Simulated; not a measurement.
The calculation used DFT PBE, scalar-relativistic, plane waves, PAW. Settings: cutoff 420 eV, Γ-centred meshes spaced at most about 0.3 Å⁻¹, and about 0.25 Å⁻¹ or finer for metals (2π included), Gaussian smearing. No spin polarisation.

These are static total energies at zero pressure.

Two forms of Be₃P₂ were relaxed alike.

A.

```cif
data_structure
_symmetry_space_group_name_H-M 'P-3m1'
_symmetry_Int_Tables_number 164
_cell_length_a 3.4919
_cell_length_b 3.4919
_cell_length_c 5.7334
_cell_angle_alpha 90.000
_cell_angle_beta 90.000
_cell_angle_gamma 120.000
_cell_volume 60.54
loop_
_atom_site_label
_atom_site_type_symbol
_atom_site_symmetry_multiplicity
_atom_site_Wyckoff_symbol
_atom_site_fract_x
_atom_site_fract_y
_atom_site_fract_z
_atom_site_occupancy
Be1 Be 1 a 0.00000 0.00000 0.00000 1
Be2 Be 2 d 0.33333 0.66667 0.61644 1
P1 P 2 d 0.33333 0.66667 0.23620 1
```

B.

```cif
data_structure
_symmetry_space_group_name_H-M 'R32:H'
_symmetry_Int_Tables_number 155
_cell_length_a 5.5937
_cell_length_b 5.5937
_cell_length_c 6.8716
_cell_angle_alpha 90.000
_cell_angle_beta 90.000
_cell_angle_gamma 120.000
_cell_volume 186.20
loop_
_atom_site_label
_atom_site_type_symbol
_atom_site_symmetry_multiplicity
_atom_site_Wyckoff_symbol
_atom_site_fract_x
_atom_site_fract_y
_atom_site_fract_z
_atom_site_occupancy
Be1 Be 9 e 0.07785 0.66667 0.16667 1
P1 P 6 c 0.33333 0.66667 0.90524 1
```

**Question.** Which would you expect to be lower, and how large is the difference?

**Answer.** B is lower, by 44 meV/atom. A has the anti-La2O3 (A sesquioxide) type, space group P-3m1 (No. 164), 12.1 Å³/atom and no gap on its mesh; B has space group R32 (No. 155), 12.4 Å³/atom and no gap. Counting P atoms around Be (those within 1.25 times the shortest such distance or 1.15 times the sum of covalent radii; the shortest distance is added where it is long for a bond; a slash parts the counts of unlike sites), A has Be 4/6 from 2.4 Å and B has Be 4. Both come from invented guesses. The lowest form computed isn't among them: it has space group Ia-3 (No. 206), 13.2 Å³/atom, is reached from a Materials Project cell and lies 78 meV/atom below the best shown. Checks on B: no imaginary mode at Γ (other wave vectors untested).

The zero gap of R32 may come from the functional, which often closes small gaps. Cells relaxed within their symmetry can be saddle points. Some structure types and database cells were kept out of the candidates from the start, so a known form may be missing.
